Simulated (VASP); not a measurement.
Here is a VASP 6.6.1 calculation.

File INCAR:

```
ALGO = Fast
EDIFF = 1E-6
ENCUT = 520
GGA = PE
ISIF = 2
ISMEAR = 0
LASPH = T
LCHARG = F
LREAL = Auto
LWAVE = F
NBANDS = 102
NELM = 100
PREC = Accurate
SIGMA = 0.05
```

The input KPOINTS:

```
k-points
0
Gamma
  4 4 4
```

Contents of POSCAR:

```
Sr8O15
1.0
    0.0000000000     -7.1265814194      0.0000000000
   -7.1265814194      0.0000000000      0.0000000000
    3.5632907097      3.5632907097     -6.8153416141
Sr O
8 15
Direct
    0.4966410412      0.4966417428      0.4999959199
    0.5080973669      0.5080976475      0.0161949329
    0.4966418831      1.0033541183      0.4999959199
    0.5000073707      1.0000069905      0.0000143793
    1.0033549602      0.4966411815      0.4999959199
    1.0000072711      0.5000069498      0.0000143793
    1.0033539780      1.0033546796      0.4999959199
    0.9919044619      0.9919048829     -0.0161906778
    0.2973606569      0.2973603763      0.1097895076
    0.3050840532      0.8050845149      0.6101683871
    0.2973602360      0.8124292128      0.1097895076
    0.8050839536      0.3050844742      0.6101683871
    0.8124289322      0.2973605166      0.1097895076
    0.8048273809      0.8048268196      0.6096543996
    0.8124293531      0.8124289322      0.1097895076
    0.2499974336      0.2499967320      0.4999943059
    0.2026363564      0.2026360758      0.8901977837
    0.1949223706      0.6949228323      0.3898450218
    0.2026358621      0.6875616346      0.8901976370
    0.6949222710      0.1949227915      0.3898450218
    0.6875614273      0.2026363564      0.8901977837
    0.6951796857      0.6951791244      0.3903590092
    0.6875617749      0.6875614942      0.8901976370
```

Potentials or basis: VASP PAW PBE potentials, release 64 (Sr_sv, O).

Command:

```console
$ cat potpaw_PBE.64/Sr_sv/POTCAR potpaw_PBE.64/O/POTCAR > POTCAR
$ mpirun -np 1 vasp_std > vasp.out
```

Task: Predict the pressure.

Result: 0.2 GPa.

Task: Predict the largest force.

Result: 0.185 eV/Å.

Task: Estimate the band gap on the k mesh.

Result: 2.80 eV, indirect (least direct gap 3.02 eV).

Stress tensor (GPa, compression positive):
```
 0.29  0.00  0.00
 0.00  0.29  0.00
 0.00  0.00 -0.06
```

Cost: the PBE single point behind this (23 atoms in its input) took 23 min (wall time) on one MPI rank of Intel Xeon 6975P-C (Granite Rapids). The host was shared with other jobs, which can slow a run.
